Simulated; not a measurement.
Crystal: ScS.

```
CELL_PARAMETERS angstrom
0.00000 2.58300 2.58300
2.58300 0.00000 2.58300
2.58300 2.58300 0.00000
ATOMIC_POSITIONS crystal
Sc 0.50000 0.50000 0.50000
S 0.00000 0.00000 0.00000
```

```yaml
Program: an electronic-structure code
Task: relaxation of cell and atoms
Functional: PBEsol
Dispersion: D3(BJ)
Potentials_or_basis: built-in PAW
Cutoff: "420 eV (not typed: the program's choice for these potentials)"
k_mesh: 9 × 9 × 9
Occupations: fermi-dirac, width 0.05 eV
Spin: no spin polarisation
```

At the start: volume 17.23 Å³/atom.

Task: Where does the relaxation end?

Result: It ends after 4 steps and the volume is 16.43 Å³/atom (-4.7 %); space group Fm-3m (No. 225, to 0.05 Å).

The path:
```
step  energy change (eV)  largest force (eV/Å)  volume (Å³)
   1              0.0000                0.0000        34.47
   2             -0.0272                0.0000        32.68
   3             -0.0275                0.0000        32.86
   4             -0.0274                0.0000        32.86
```

Final structure:
```yaml
crystal:
  lattice:
    - [0.00000, 2.54226, 2.54226]
    - [2.54226, 0.00000, 2.54226]
    - [2.54226, 2.54226, 0.00000]
  atoms:
    - { symbol: Sc, position: [0.50000, 0.50000, 0.50000] }
    - { symbol: S, position: [0.00000, 0.00000, 0.00000] }
```

Caveat: the plane-wave basis is chosen anew once the cell has moved, so the energies of steps on either side of that aren't comparable; the PAW data sets come from PBE, with cores solved anew for the run's functional, which leaves a small shift of forces and pressure.

Timing: the PBEsol+D3(BJ) cell relaxation behind this (2 atoms in its input) took 1.9 s on 2 threads of Arm Neoverse V2, with a peak memory of 0.31 GiB. Launch command: `dft run input.yaml --threads 2 --pin off --max-ram 5120MiB --backend cpu --events-out ev --progress --plain --runs-dir out`. The host was shared with other jobs. The program was a development build.
